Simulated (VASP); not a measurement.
# BaZrO3 (Pm-3m) in VASP: electric field gradients with PBE

Aim: the electric field gradients of BaZrO3 with PBE.

Everything below comes from runs of VASP 6.6.1. Logs are shortened: lines on timing, memory, paths and dates and some standing lists are left out, and cuts for length are marked.

### Step 1. The crystal as given

It takes space group Pm-3m (No. 221, cubic). Conventional cell: a = 4.181 Å, b = 4.181 Å, c = 4.181 Å, α = 90.00°, β = 90.00°, γ = 90.00°. Around Ba (site symmetry m-3m) lie 12 O at 2.96 Å. Around Zr (site symmetry m-3m) lie 6 O at 2.09 Å. O (site symmetry 4/mmm) is surrounded by 2 Zr at 2.09 Å.

### Step 2. Electric field gradients, PBE

INCAR

```
SYSTEM = BaZrO3
  PREC = Accurate
  ENCUT = 520
  EDIFF = 1E-8
  ISMEAR = -1
  SIGMA = 0.03
  LREAL = .False.
  LASPH = .True.
  NELM = 100
  ALGO = Normal
  ISIF = 2
  LWAVE = .False.
  LCHARG = .False.
  GGA = PE
  LEFG = .True.
  NBANDS = 28
```

KPOINTS

```
Automatic mesh
0
Gamma
  5 5 5
  0 0 0
```

POSCAR

```
BaZrO3
1.0
    4.1815000000      0.0000000000      0.0000000000
    0.0000000000      4.1815000000      0.0000000000
    0.0000000000      0.0000000000      4.1815000000
Ba Zr O
1 1 3
Direct
    0.5000000000      0.5000000000      0.5000000000
    0.0000000000      0.0000000000      0.0000000000
    0.5000000000      0.0000000000      0.0000000000
    0.0000000000      0.5000000000      0.0000000000
    0.0000000000      0.0000000000      0.5000000000
```

Potentials or basis: VASP PAW PBE potentials, release 64 (Ba_sv, Zr_sv, O).

Command:

```
$ cat potpaw_PBE.64/Ba_sv/POTCAR potpaw_PBE.64/Zr_sv/POTCAR potpaw_PBE.64/O/POTCAR > POTCAR
$ mpirun -np 1 vasp_std > vasp.out
```

OUTCAR:

```text
SYSTEM = BaZrO3
   PREC = Accurate
   ENCUT = 520
   EDIFF = 1E-8
   ISMEAR = -1
   LREAL = .False.
   LASPH = .True.
   NELM = 100
   ISIF = 2
   GGA = PE

 ion  position               nearest neighbor table
   1  0.500  0.500  0.500-   3 2.96   4 2.96   5 2.96   3 2.96   4 2.96   3 2.96   5 2.96   3 2.96
                             4 2.96   5 2.96   4 2.96   5 2.96   2 3.62   2 3.62   2 3.62   2 3.62
   2  0.000  0.000  0.000-   3 2.09   4 2.09   5 2.09   5 2.09   4 2.09   3 2.09   1 3.62   1 3.62
                             1 3.62   1 3.62   1 3.62   1 3.62   1 3.62   1 3.62
   3  0.500  0.000  0.000-   2 2.09   2 2.09   1 2.96   1 2.96   1 2.96   1 2.96
   4  0.000  0.500  0.000-   2 2.09   2 2.09   1 2.96   1 2.96   1 2.96   1 2.96
   5  0.000  0.000  0.500-   2 2.09   2 2.09   1 2.96   1 2.96   1 2.96   1 2.96

  LATTYP: Found a simple cubic cell.
 ALAT       =     4.1815000000

  Lattice vectors:

 A1 = (   4.1815000000,   0.0000000000,   0.0000000000)
 A2 = (   0.0000000000,   4.1815000000,   0.0000000000)
 A3 = (   0.0000000000,   0.0000000000,   4.1815000000)

Analysis of symmetry for initial positions (statically):
=====================================================================
 Subroutine PRICEL returns:
 Original cell was already a primitive cell.

 Routine SETGRP: Setting up the symmetry group for a
 simple cubic supercell.

 Subroutine GETGRP returns: Found 48 space group operations
 (whereof 48 operations were pure point group operations)
 out of a pool of 48 trial point group operations.

The static configuration has the point symmetry O_h .

Analysis of symmetry for dynamics (positions and initial velocities):
=====================================================================
 Subroutine PRICEL returns:
 Original cell was already a primitive cell.

 Routine SETGRP: Setting up the symmetry group for a
 simple cubic supercell.

 Subroutine GETGRP returns: Found 48 space group operations
 (whereof 48 operations were pure point group operations)
 out of a pool of 48 trial point group operations.

The dynamic configuration has the point symmetry O_h .

 Subroutine INISYM returns: Found 48 space group operations
 (whereof 48 operations are pure point group operations),
 and found     1 'primitive' translations

----------------------------------------------------------------------------------------

                                     Primitive cell

  volume of cell :      73.1133

  direct lattice vectors                    reciprocal lattice vectors
     4.181500000  0.000000000  0.000000000     0.239148631  0.000000000  0.000000000
     0.000000000  4.181500000  0.000000000     0.000000000  0.239148631  0.000000000
     0.000000000  0.000000000  4.181500000     0.000000000  0.000000000  0.239148631

  length of vectors
     4.181500000  4.181500000  4.181500000     0.239148631  0.239148631  0.239148631

  position of ions in fractional coordinates (direct lattice)
     0.500000000  0.500000000  0.500000000
     0.000000000  0.000000000  0.000000000
     0.500000000  0.000000000  0.000000000
     0.000000000  0.500000000  0.000000000
     0.000000000  0.000000000  0.500000000

  ion indices of the primitive-cell ions
   primitive index   ion index
                 1           1
                 2           2
                 3           3
                 4           4
                 5           5

----------------------------------------------------------------------------------------

 KPOINTS: Automatic mesh

Automatic generation of k-mesh.
 Grid dimensions read from file:
 generate k-points for:    5    5    5

 Generating k-lattice:

  Cartesian coordinates                     Fractional coordinates (reciprocal lattice)
     0.047829726  0.000000000  0.000000000     0.200000000  0.000000000  0.000000000
     0.000000000  0.047829726  0.000000000     0.000000000  0.200000000  0.000000000
     0.000000000  0.000000000  0.047829726     0.000000000  0.000000000  0.200000000

  Length of vectors
     0.047829726  0.047829726  0.047829726

  Shift w.r.t. Gamma in fractional coordinates (k-lattice)
     0.000000000  0.000000000  0.000000000

 Subroutine IBZKPT returns following result:
 ===========================================

 Found     10 irreducible k-points:

 Following reciprocal coordinates:
            Coordinates               Weight
  0.000000  0.000000  0.000000      1.000000
  0.200000  0.000000  0.000000      6.000000
  0.400000  0.000000  0.000000      6.000000
  0.200000  0.200000  0.000000     12.000000
  0.400000  0.200000  0.000000     24.000000
  0.400000  0.400000  0.000000     12.000000
  0.200000  0.200000  0.200000      8.000000
  0.400000  0.200000  0.200000     24.000000
  0.400000  0.400000  0.200000     24.000000
  0.400000  0.400000  0.400000      8.000000
   k-points           NKPTS =     10   k-points in BZ     NKDIM =     10   number of bands    NBANDS=     28
   number of dos      NEDOS =    301   number of ions     NIONS =      5
   total plane-waves  NPLWV =  32768
   dimension x,y,z NGX =    32 NGY =   32 NGZ =   32
   dimension x,y,z NGXF=    64 NGYF=   64 NGZF=   64
   ions per type =               1   1   3
   NGX,Y,Z   is equivalent  to a cutoff of  12.72, 12.72, 12.72 a.u.
   NGXF,Y,Z  is equivalent  to a cutoff of  25.44, 25.44, 25.44 a.u.
 SYSTEM =  BaZrO3
   PREC   = accura    normal or accurate (medium, high low for compatibility)
   ISTART =      0    job   : 0-new  1-cont  2-samecut
   ICHARG =      2    charge: 1-file 2-atom 10-const
   ISPIN  =      1    spin polarized calculation?
   LNONCOLLINEAR =      F non collinear calculations
   LSORBIT =      F    spin-orbit coupling
   LASPH  =      T    aspherical Exc in radial PAW
   ENCUT  =  520.0 eV  38.22 Ry    6.18 a.u.   7.77  7.77  7.77*2*pi/ulx,y,z
   NELM   =    100;   NELMIN=  2; NELMDL= -5     # of ELM steps
   EDIFF  = 0.1E-07   stopping-criterion for ELM
   LREAL  =      F    real-space projection
   EDIFFG = 0.1E-06   stopping-criterion for IOM
   NSW    =      0    number of steps for IOM
   IBRION =     -1    ionic relax: 0-MD 1-quasi-New 2-CG
   NFREE  =      0    steps in history (QN), initial steepest desc. (CG)
   ISIF   =      2    stress and relaxation
   ISYM   =      2    0-nonsym 1-usesym 2-fastsym
   POTIM  = 0.5000    time-step for ionic-motion
   TEBEG  =    0.0;   TEEND  =   0.0 temperature during run
   PSTRESS=    0.0 pullay stress
   NELECT =      40.0000    total number of electrons
   NUPDOWN=      -1.0000    fix difference up-down
   EMIN   =  10.00;   EMAX   =-10.00  energy-range for DOS
   EFERMI =   0.00;   METHOD = LEGACY
   ISMEAR =    -1;   SIGMA  =   0.03  broadening in eV -4-tet -1-fermi 0-gaus
   EFERMI_NEDOS =   21; number of points for ismear=-14 and -15
   IALGO  =     38    algorithm
   IMIX   =      4    mixing-type and parameters
     AMIX     =   0.40;   BMIX     =  1.00
     AMIX_MAG =   1.60;   BMIX_MAG =  1.00
  volume/ion in A,a.u.               =      14.62        98.68
  Fermi-wavevector in a.u.,A,eV,Ry     =   1.338945  2.530239 24.392166  1.792774
  Thomas-Fermi vector in A             =   2.467376
   LORBIT       =      0    0 simple, 1 ext, 2 COOP (PROOUT), +10 PAW based schemes
   GGA     = PE    functional components
   LHFCALC =     F    Hartree Fock is set to
   AEXX    =    0.0000 exact exchange contribution
   IVDW    =     0    specifies the selected vdW correction
   LEPSILON=     F    determine dielectric tensor
   LRPA    =     F    only Hartree local field effects (RPA)
 non-spin polarized calculation
  energy-cutoff  :      520.00
  volume of cell :       73.11
 maximum number of plane-waves:      1975
 NGX is ok and might be reduce to    32
   NGX = 15   NGY = 15   NGZ = 15

 number of electron      40.0000004 magnetization

 Free energy of the ion-electron system (eV)
  ---------------------------------------------------
  ext. energy  EPLUGINS =         0.00000000
  ---------------------------------------------------
  free energy    TOTEN  =       -41.66567560 eV

  energy without entropy =      -41.66567560  energy(sigma->0) =      -41.66567560

 E-fermi :   4.5526     XC(G=0): -10.8070

 val. band max:        3.7347172807   @ k =   0.4000   0.4000   0.4000
 cond. band min:       7.0439572413   @ k =   0.0000   0.0000   0.0000
 fundamental gap:      3.3092399606
 Fermi energy:         4.5525519511

 k-point     1 :       0.0000    0.0000    0.0000
  band No.  band energies     occupation
      1     -43.1363      2.00000
      2     -21.4542      2.00000
      3     -21.3071      2.00000
      4     -21.3071      2.00000
      5     -21.3071      2.00000
      6     -12.5437      2.00000
[... 20 lines left out ...]
     27      11.3616      0.00000
     28      11.3616      0.00000

 k-point     2 :       0.2000    0.0000    0.0000
  band No.  band energies     occupation
      1     -43.1351      2.00000
      2     -21.5588      2.00000
      3     -21.3047      2.00000
      4     -21.3047      2.00000
      5     -21.2717      2.00000
      6     -12.5700      2.00000
[... 20 lines left out ...]
     27      11.3630      0.00000
     28      11.9549      0.00000

 k-point     3 :       0.4000    0.0000    0.0000
  band No.  band energies     occupation
      1     -43.1332      2.00000
      2     -21.7033      2.00000
      3     -21.3006      2.00000
      4     -21.3006      2.00000
      5     -21.2316      2.00000
      6     -12.7001      2.00000
[... 182 lines left out ...]
      3     -21.5329      2.00000
      4     -21.3888      2.00000
      5     -21.3185      2.00000
      6     -12.0689      2.00000
[... 20 lines left out ...]
     27      11.8301      0.00000
     28      12.8290      0.00000

 k-point    10 :       0.4000    0.4000    0.4000
  band No.  band energies     occupation
      1     -43.1269      2.00000
      2     -21.5355      2.00000
      3     -21.5274      2.00000
      4     -21.5274      2.00000
      5     -21.3237      2.00000
      6     -11.4902      2.00000
[... 20 lines left out ...]
     27      12.6629      0.00000
     28      12.6629      0.00000

------------------------ aborting loop because EDIFF is reached ----------------------------------------

  FORCE on cell =-STRESS in cart. coord.  units (eV):
  Direction    XX          YY          ZZ          XY          YZ          ZX
  --------------------------------------------------------------------------------------
  -------------------------------------------------------------------------------------
  Total        2.8888449      2.8888449      2.8888449      0.0000000      0.0000000     -0.0000000
  in kB       63.3050706     63.3050706     63.3050706      0.0000000      0.0000000     -0.0000000
  external PRESSURE =      63.3050706 kB  Pullay stress =       0.0000000 kB

 VOLUME and BASIS-vectors are now :
 -----------------------------------------------------------------------------
  energy-cutoff  :      520.00
  volume of cell :       73.11
      direct lattice vectors                 reciprocal lattice vectors
     4.181500000  0.000000000  0.000000000     0.239148631  0.000000000  0.000000000
     0.000000000  4.181500000  0.000000000     0.000000000  0.239148631  0.000000000
     0.000000000  0.000000000  4.181500000     0.000000000  0.000000000  0.239148631

 POSITION                                       TOTAL-FORCE (eV/Angst)
 -----------------------------------------------------------------------------------
      2.09075      2.09075      2.09075         0.000000      0.000000      0.000000
      0.00000      0.00000      0.00000         0.000000      0.000000      0.000000
      2.09075      0.00000      0.00000         0.000000      0.000000      0.000000
      0.00000      2.09075      0.00000         0.000000      0.000000      0.000000
      0.00000      0.00000      2.09075         0.000000      0.000000      0.000000
 -----------------------------------------------------------------------------------
    total drift:                                0.000000      0.000000     -0.000000

  FREE ENERGIE OF THE ION-ELECTRON SYSTEM (eV)
  ---------------------------------------------------
  free  energy   TOTEN  =       -41.6656755960 eV

  energy  without entropy=      -41.6656755960  energy(sigma->0) =      -41.66567560

 Electric field gradients (V/A^2)
---------------------------------------------------------------------
 ion       V_xx      V_yy      V_zz      V_xy      V_xz      V_yz
---------------------------------------------------------------------
   1      -0.000    -0.000     0.000     0.000    -0.000    -0.000
   2      -0.000    -0.000    -0.000    -0.000    -0.000    -0.000
   3     -15.912     7.956     7.956     0.000    -0.000     0.000
   4       7.956   -15.912     7.956    -0.000     0.000     0.000
   5       7.956     7.956   -15.912     0.000     0.000    -0.000
---------------------------------------------------------------------

 Electric field gradients after diagonalization (V/A^2)
 (convention: |V_zz| > |V_xx| > |V_yy|)
----------------------------------------------------------------------
 ion       V_xx      V_yy      V_zz     asymmetry (V_yy - V_xx)/ V_zz
----------------------------------------------------------------------
   1      -0.000     0.000    -0.000      -0.992
   2      -0.000    -0.000    -0.000      -0.125
   3       7.956     7.956   -15.912       0.000
   4       7.956     7.956   -15.912       0.000
   5       7.956     7.956   -15.912       0.000
----------------------------------------------------------------------

           NMR quadrupolar parameters

 Cq : quadrupolar parameter    Cq=e*Q*V_zz/h
 eta: asymmetry parameters     (V_yy - V_xx)/ V_zz
 Q  : nuclear electric quadrupole moment in mb (millibarn)
----------------------------------------------------------------------
 ion       Cq(MHz)       eta       Q (mb)
----------------------------------------------------------------------
   1      -0.000      -0.992       1.000
   2      -0.000      -0.125       1.000
   3      -0.038       0.000       1.000
   4      -0.038       0.000       1.000
   5      -0.038       0.000       1.000
----------------------------------------------------------------------
```

Wall time 13 s (1 thread of AMD EPYC 9R45 (Zen 5), shared host); peak memory 0.15 GiB.

Results:

```
Free energy            : -41.6657 eV
Pressure               : 6.3 GPa
Band gap on the k mesh : 3.31 eV, indirect (least direct gap 3.42 eV)
```

Levels at points of the mesh, in eV from the valence-band top:
```
           k point  band 16  band 17  band 18  band 19  band 20  band 21  band 22  band 23  band 24  band 25
(0.00, 0.00, 0.00)    -0.89    -0.89    -0.11    -0.11    -0.11     3.31     3.31     3.31     4.77     4.77
```

Electric field gradients, principal values (V/Å²):
| atom | Vxx | Vyy | Vzz |
| --- | --- | --- | --- |
| 1 Ba | 0.000 | 0.000 | 0.000 |
| 2 Zr | 0.000 | 0.000 | 0.000 |
| 3 O | 7.956 | 7.956 | -15.912 |
| 4 O | 7.956 | 7.956 | -15.912 |
| 5 O | 7.956 | 7.956 | -15.912 |

Caveat: spin-orbit coupling is left out, which moves the levels of the heavy elements; an odd mesh through Γ misses points on the zone boundary, where band edges often lie. Expect the measured gap to be larger: semilocal functionals such as PBE lack the derivative discontinuity.
